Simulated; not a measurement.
## RuSi: strain energy, fitted

RuSi, Pm-3m, a = 2.936 Å. The structure is a Materials Project entry; whether it is the stable form wasn't checked. The program: PBE, PAW, 420 eV, Γ-centred 18×18×18 mesh on 2 atoms, Gaussian smearing 0.10 eV; no spin polarisation. Series: biaxial strain in the a-b plane, c and atoms relaxed; x is the strain in per cent. y is the free energy over the unstrained cell, V0 = 12.654 Å³/atom.

```
x (%) y (meV/atom)
 -6.0             ?
 -4.0         77.41
 -2.0         18.93
  0.0          0.00
  2.0         16.78
  4.0         64.23
  6.0        137.52
```

**Question.** Fit y = c2 x² + c3 x³ to the other rows, turn c2 into a modulus, and predict the missing energy.

**Answer.** Least squares on the rows shown. y = 4.4317 x² − 0.10218 x³. In eV per unit strain² c2 is 44.32; M is the biaxial modulus (E = M V0 ε²): 44.32 × 160.2 / (12.654) = 561 GPa. At x = -6.0 the fit asked for gives 181.61 meV/atom. The run gave 173.45 meV/atom, so the fit is 8.16 meV/atom too high, 4.7 % of the span of the series, against an rms of 0.19 meV/atom on the fitted rows. The row lies outside the fitted range. With a term in x⁴ added, a fit to the same known rows predicts 181.96 meV/atom, no real gain.

Wall-clock times with 2 atoms in the input, where recorded: PBE single point, 7.6 s; PBE cell relaxation (6 runs), 69 s to 1.7 min each. They ran on one thread (processor not recorded). Launch command: `dft run input.yaml --threads 1 --pin off --max-ram 1331MiB --backend cpu --events-out ev --progress --plain --runs-dir out`. This isn't a like-for-like benchmark. The program was a development build.
